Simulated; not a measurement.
A run of the program:

The input input.yaml:

```yaml
crystal:
  lattice:
    - [4.1014, 0.0, 0.0]
    - [-2.0507, 3.5519165911, 0.0]
    - [0.0, 0.0, 5.4405]
  atoms:
    - { symbol: Pt, position: [-0.003976, 0.005026, 0.508913] }
    - { symbol: Pt, position: [0.000177, 0.000344, -0.001176] }
    - { symbol: Sn, position: [0.646489, 0.322681, 0.761662] }
    - { symbol: Sn, position: [0.331971, 0.675044, 0.252907] }
hamiltonian:
  xc: pbesol
  pseudopotentials: { kind: paw }
kpoints:
  mp_grid: { grid: [8, 8, 5] }
scf:
  occupations: { method: fermi_dirac, width: 0.05 }
output:
  forces: true
  stress: true
  eigenvalues: true
  write_density: true
  write_potential: true
  elf: true
  volumetric_format: npy
```

Potentials or basis: built-in PAW.

Command:

```sh
$ dft run input.yaml --threads 2 --pin off --max-ram 5632MiB --backend cpu --events-out ev --progress --plain --runs-dir out
```

Hardware: 2 threads of Arm Neoverse V2, with other jobs on the host.

Q: How long does it take, and how much memory?

A: Wall time 28 s on 2 threads of Arm Neoverse V2 (shared host), peak memory 0.6 GiB. Counts: scf iterations 7, plane waves 1555, k points 162, bands 39.
